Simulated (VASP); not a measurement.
# SnS₂: options of its dispersion term

SnS₂, P-3m1 (no. 164), 3 atoms in the cell. PBE with TS; PAW potentials Sn_d, S (PBE set). VASP 6.6.1.

Wanted: energy within 2 meV/atom; pressure within 0.1 GPa.

POSCAR:
```
SnS2
1.0
    3.6390000000      0.0000000000      0.0000000000
   -1.8195000000      3.1514664444      0.0000000000
    0.0000000000      0.0000000000      5.8680000000
Sn S
1 2
Direct
    0.0000000000      0.0000000000      0.0000000000
    0.6666666667      0.3333333333      0.7500000000
    0.3333333333      0.6666666667      0.2500000000
```

## Inputs of the Tkatchenko-Scheffler term

| Inputs of the Tkatchenko-Scheffler term | Energy less reference (meV/atom) | Pressure (GPa) | SCF iterations | Time (s) |
|---|---|---|---|---|
| default | 0.0 | 3.15 | 14 | 40 |
| VDW_RADIUS = 15 | 3.7 | 3.20 | 14 | 36 |
| VDW_RADIUS = 100 | -0.1 | 3.14 | 14 | 41 |
| VDW_SR = 0.9 | -37.6 | 3.17 | 14 | 40 |
| VDW_D = 15.0 | -14.7 | 2.95 | 14 | 42 |

Chosen: default; no other choice that stays within half of the tolerance saves 30 % of the time.

## The input

INCAR:
```
SYSTEM = SnS2
PREC = Accurate
ENCUT = 520
EDIFF = 1E-7
ISMEAR = 0
SIGMA = 0.02
LREAL = .FALSE.
LASPH = .TRUE.
ALGO = Normal
NELM = 100
ISIF = 2
LWAVE = .FALSE.
LCHARG = .FALSE.
IVDW = 2
```

KPOINTS:
```
k-points
0
Gamma
  6 6 4
```

Commands:
```
cat potpaw_PBE.64/Sn_d/POTCAR potpaw_PBE.64/S/POTCAR > POTCAR
mpirun -np 1 vasp_std > vasp.out
```

Limits: the k mesh, the cutoff and the smearing weren't tested, and some of these options change the model, not its accuracy.

The chosen input took VASP 6.6.1 40 s on 1 core (Intel Xeon Platinum 8488C (Sapphire Rapids)), a shared host.
